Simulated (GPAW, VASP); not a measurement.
Given: the input of a run of VASP 6.6.1 on Sc2C. The cell comes from a database or a generator and needn't be the stable form of this composition.

File INCAR:

```
PREC = Accurate
ENCUT = 550
EDIFF = 1E-7
ISMEAR = 0
SIGMA = 0.05
LREAL = False
LASPH = True
NELM = 100
ALGO = Normal
ISIF = 2
LWAVE = False
LCHARG = False
GGA = CA
```

File KPOINTS:

```
Automatic mesh
0
Gamma
  9 9 5
```

POSCAR

```
Sc2C
3.3328
    1.000011147654      0.000000000000      0.000000000000
   -0.500005573812      0.866035057939      0.000000000000
    0.000000000000      0.000000000000      1.695231685070
Sc C
2 1
Direct
    0.3333333333      0.6666666667      0.2824363300
    0.6666666667      0.3333333333      0.7175636700
    0.0000000000      0.0000000000      0.5000000000
```

Potentials or basis: VASP PAW LDA potentials, release 64 (Sc_sv_GW, C_GW).

Launch:

```sh
$ cat potpaw_LDA.64/Sc_sv_GW/POTCAR potpaw_LDA.64/C_GW/POTCAR > POTCAR
$ mpirun -np 1 vasp_std > vasp.out
```

Problem. Set up the same calculation for GPAW 26.7.0 (ASE script). Potentials or basis there: the program's PAW data sets (release 1.2.1) made for this functional, cutoff 800 eV.

Solution. As run (cutoffs and basis follow the program's own potentials, and thresholds, step limits or extra output files can differ):

The input run.py:

```python
from ase import Atoms
from ase.dft.bandgap import bandgap
from ase.io import write
from ase.units import GPa
from gpaw import GPAW, PW

atoms = Atoms(['Sc', 'Sc', 'C'],
              cell=[[3.3328371529, 0.0, 0.0],
                    [-1.6664185764, 2.8863216411, 0.0],
                    [0.0, 0.0, 5.64986816]],
              scaled_positions=[[0.3333333333, 0.6666666667, 0.28243633],
                                [0.6666666667, 0.3333333333, 0.71756367],
                                [0.0, 0.0, 0.5]],
              pbc=True)

calc = GPAW(mode=PW(800),
            xc='LDA',
            kpts={'size': (9, 9, 5), 'gamma': True},
            occupations={'name': 'methfessel-paxton', 'order': 0, 'width': 0.05},
            nbands=27,
            convergence={'density': 1e-05, 'energy': 1e-05},
            maxiter=150,
            txt='gpaw.txt')
atoms.calc = calc
energy = atoms.get_potential_energy()
forces = atoms.get_forces()
stress = atoms.get_stress()
calc.write('gs.gpw')
write('result.traj', atoms)
print(f'Energy: {energy:.6f} eV')
print('Forces (eV/A):')
print(forces.round(4))
print('Stress (GPa):', (stress / GPa).round(3))
print('Fermi level:', round(calc.get_fermi_level(), 4), 'eV')
print(f'Gap: {bandgap(calc)[0]:.4f} eV, direct: {bandgap(calc, direct=True)[0]:.4f} eV')
```

Potentials or basis: the program's PAW data sets (release 1.2.1) made for this functional, pw.

Command:

```sh
$ OMP_NUM_THREADS=1 python run.py
```

Both were run:

|  | VASP | GPAW |
| --- | --- | --- |
| Pressure | -7.1 GPa | -6.8 GPa |
| Largest force | 0.504 eV/Å | 0.536 eV/Å |

The two programs' LDA may be different fits to the electron gas.

Pressure is positive in compression.

Wall times: LDA single point in GPAW, 83 s on one thread of Arm Neoverse V1. The times give a sense of scale, and aren't a controlled comparison. The hosts were shared, so the times are rough.
